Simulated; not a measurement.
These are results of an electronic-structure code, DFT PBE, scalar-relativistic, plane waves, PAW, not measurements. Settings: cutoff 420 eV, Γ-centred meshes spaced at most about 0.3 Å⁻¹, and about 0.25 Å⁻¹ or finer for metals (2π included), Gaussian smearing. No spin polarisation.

Temperature and zero-point effects are left out.

Two forms of CaP₃ were relaxed alike.

A.

```xyz
4
Lattice="4.4966 -2.1891 0.0000 4.4966 2.1891 0.0000 -3.3581 0.0000 4.9081" Properties=species:S:1:pos:R:3 pbc="T T T"
Ca   -2.0409    0.0000    4.1867
P     1.8919    0.0000    2.1781
P     3.9224    0.0000    2.8912
P     5.6516    0.0000    1.5259
```

B.

```xyz
8
Lattice="3.9322 2.2702 3.7746 -3.9322 2.2702 3.7746 0.0000 -4.5405 3.7746" Properties=species:S:1:pos:R:3 pbc="T T T"
Ca    0.0000    0.0000    2.2288
Ca    0.0000    0.0000    9.0949
P     2.0842   -1.2033    7.3106
P     0.0000    2.4067    7.3106
P    -2.0842   -1.2033    7.3106
P    -2.0842    1.2033    4.0131
P     2.0842    1.2033    4.0131
P     0.0000   -2.4067    4.0131
```

Question: Which is lower in energy, and by how much?

Answer: B is lower, by 134 meV/atom. A has space group Cm (No. 8), 24.2 Å³/atom and no gap on its mesh; B has space group R-3m (No. 166), 25.3 Å³/atom and a gap of 0.78 eV. A holds P–P nets (shortest 2.15 Å); B holds P–P units of three or more atoms (shortest 2.19 Å). The lower one is the more open, so pressure narrows the difference. In A, Ca has 9 P at 2.94–3.30 Å; P on its first site has 1 P at 2.15 Å, 2 P at 2.40 Å and 3 Ca at 2.96–3.02 Å; P on its second site has 2 P at 2.15–2.20 Å, 2 Ca at 2.94 Å and 1 Ca at 3.30 Å; 1 more site not described. In B, Ca is surrounded by 6 P at 2.92–3.00 Å and 3 P at 3.26 Å; P has 2 P at 2.19 Å, 2 Ca at 2.92–3.00 Å and 1 Ca at 3.26 Å. Both come from invented guesses. The lowest form computed isn't among them: it has space group P-1 (No. 2), 20.3 Å³/atom, is reached from a Materials Project cell and lies 104 meV/atom below the best shown.

Kohn–Sham gaps at this level usually fall short of measured ones. In Cm an odd number of electrons in the primitive cell allows no gap without spin; a larger cell or a magnetic state could open one. Cells relaxed within their symmetry can be saddle points. Some types were kept out of the candidates beforehand, so the set may lack a known form.
